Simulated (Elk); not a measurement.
MnSe under changes of volume

One of the cells (25.135 Å³/atom); the others are scaled copies at fixed shape and fractional positions:

```
CELL_PARAMETERS angstrom
0.00000 2.92927 2.92927
2.92927 0.00000 2.92927
2.92927 2.92927 0.00000
ATOMIC_POSITIONS crystal
Se 0.75000 0.75000 0.75000
Mn 0.00000 0.00000 0.00000
```

```yaml
Program: Elk 11.2.3 (patched build)
Functional: PBE
Potentials_or_basis: APW+lo converged
rgkmax: 10
k_mesh: 8 × 8 × 8
Occupations: fermi-dirac, width 0.05 eV
Spin: collinear spin, ferromagnetic start
Seed_fields_in_the_spheres: "[0.0, 4.0] a.u."
```

```csv
volume (Å³/atom),energy over the lowest point (meV/atom),moment (μB per cell)
23.164,50.95,4.73
23.656,34.64,4.80
24.149,?,?
25.135,5.27,4.91
25.628,1.41,4.95
26.121,0.00,4.97
```

Task: What does the run at 24.149 Å³/atom give?

Result: Energy over the lowest point 21.38 meV/atom; moment 4.85 μB per cell.

Worked out: A Birch-Murnaghan fit of order 3 (a polynomial in V^(-2/3)) to the other rows has its minimum at 26.15 Å³/atom, just outside them, with B0 = V·E''(V) = 41 GPa and B' = 2.9. It gives 21.72 meV/atom at 24.149 Å³/atom, against the run's 21.38. A parabola through the other rows of the moment, of slope 0.0924 μB per Å³/atom there, gives 4.84 μB, against the run's 4.85.

Energies are extrapolated to zero smearing.

Caveats: no other magnetic states were tried; a cell with one magnetic atom can't hold antiferromagnetic order, which such compounds often take; some core charge leaks from the spheres.

Run times: 6 timed runs behind this (PBE equation of state; inputs of 2 atoms) took 3.2 to 3.6 min of wall time each (median 3.4 min), on 4 threads of Arm Neoverse V1. Launch command: `OMP_NUM_THREADS=4 elk`. The hosts were shared, so the times are rough.
